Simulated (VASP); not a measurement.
HfBe5:

```
Hf Be
1.0
     4.51940    0.00000    0.00000
    -2.25970    3.91392    0.00000
     0.00000    0.00000    3.43969
Hf Be
1 5
Cartesian
  0.0000 0.0000 0.0000
  -1.1299 1.9570 1.7198
  1.1299 1.9570 1.7198
  2.2597 0.0000 1.7198
  2.2597 1.3046 0.0000
  0.0000 2.6093 0.0000
```

The cell comes from a database or a generator and needn't be the stable form of this composition.

- Program: VASP 6.6.1
- Task: single point
- Functional: PBE
- Potentials or basis: VASP PAW PBE potentials, release 64 (Hf_pv, Be)
- Cutoff: 520 eV
- k mesh: 7 × 7 × 8
- Occupations: fermi-dirac, width 0.05 eV
- Spin: no spin polarisation

On this cell: pressure 0.3 GPa; largest force under 0.003 eV/Å; band gap on the k mesh none (metal or under the smearing width).

The same run follows on a disturbed copy (atoms moved at random, drawn with an rms of 0.05 Å):

```
Hf Be
1.0
     4.51940    0.00000    0.00000
    -2.25970    3.91392    0.00000
     0.00000    0.00000    3.43969
Hf Be
1 5
Direct
  0.99610 0.99811 0.00310
  0.00751 0.51679 0.48673
  0.49578 0.49161 0.50330
  0.50170 0.00698 0.48991
  0.65819 0.34282 0.00466
  0.33078 0.67310 0.99096
```

What does the disturbed cell give?

The energy (extrapolated to zero smearing) moves by +11.0 meV/atom; pressure 0.6 GPa; largest force 0.608 eV/Å; band gap on the k mesh none (metal or under the smearing width).

Forces on the atoms (eV/Å):
```
Hf  -0.146  0.484 -0.234
Be  -0.232 -0.422  0.348
Be  -0.328  0.455 -0.152
Be  -0.007 -0.112  0.263
Be   0.460 -0.250 -0.310
Be   0.253 -0.155  0.086
```

Stress tensor (GPa, compression positive):
```
 0.40  0.48 -0.02
 0.48  0.98 -0.10
-0.02 -0.10  0.51
```

Run times: of two timed runs behind this (PBE single point; inputs of 6 atoms), the shorter needed 43 s of wall time and the longer 3.9 min, on one MPI rank of Intel Xeon Platinum 8375C (Ice Lake). Launch command: `mpirun -np 1 vasp_std > vasp.out`. The hosts were shared with other jobs, which can slow a run.
